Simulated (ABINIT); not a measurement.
Runs of ABINIT 10.8.3 (patched build) on TePt. The structure is trigonal, space group R-3m (No. 166). Conventional cell: a = 3.963 Å, b = 3.963 Å, c = 19.983 Å, α = 90.00°, β = 90.00°, γ = 120.00°. Pt (site symmetry 3m) is surrounded by 3 Te at 2.59 Å and 3 Pt at 2.72 Å. Te (site symmetry 3m) has 3 Pt at 2.59 Å as nearest neighbours. 

```csv
level,potentials or basis,k mesh,cutoff (eV),fine-grid cutoff,mesh quality,gap on the mesh (eV),pressure (GPa),largest force (eV/Å)
PBEsol,JTH PAW PBE v2.0,5 × 5 × 5,435,870.764 eV,coarse,none,1.4,(c)
LDA,JTH PAW LDA v2.0,6 × 6 × 6,544,1088.46 eV,not flagged,none,-1.4,0.47
r2SCAN,JTH PAW PBE v2.0,3 × 3 × 3,517,1034.03 eV,coarse,none,4.3,(a)
PBEsol,JTH PAW PBE v2.0,6 × 6 × 6,435,870.764 eV,not flagged,none,1.6,0.47
PBE,JTH PAW PBE v2.0,3 × 3 × 3,435,870.764 eV,coarse,none,(b),0.58
```

Alike in all rows: task single point; no spin polarisation; cell as given; smearing fermi-dirac 0.05 eV.

Q: Fill in the values left out.

A: (a) 0.33; (b) 6.7; (c) 0.44.

Caveats: some runs use coarse meshes; the PAW data sets were made with another functional, which shifts forces and pressure a little (some runs).

A k mesh can miss the band edges, and the runs leave out spin-orbit coupling on Pt, Te.

A gap of «none» marks a metal or a gap under the smearing width.

Wall time of the runs with 4 atoms in the input: PBE single point, 31 s; PBEsol single point (2 runs), 1.7 to 2.5 min each; r2SCAN single point, 2.3 min; LDA single point, 3.3 min. They ran on one thread of Arm Neoverse V1. Launch command: `abinit run.abi > log 2>&1`. The times give a sense of scale, and aren't a controlled comparison. The hosts were shared with other jobs, which can slow a run.
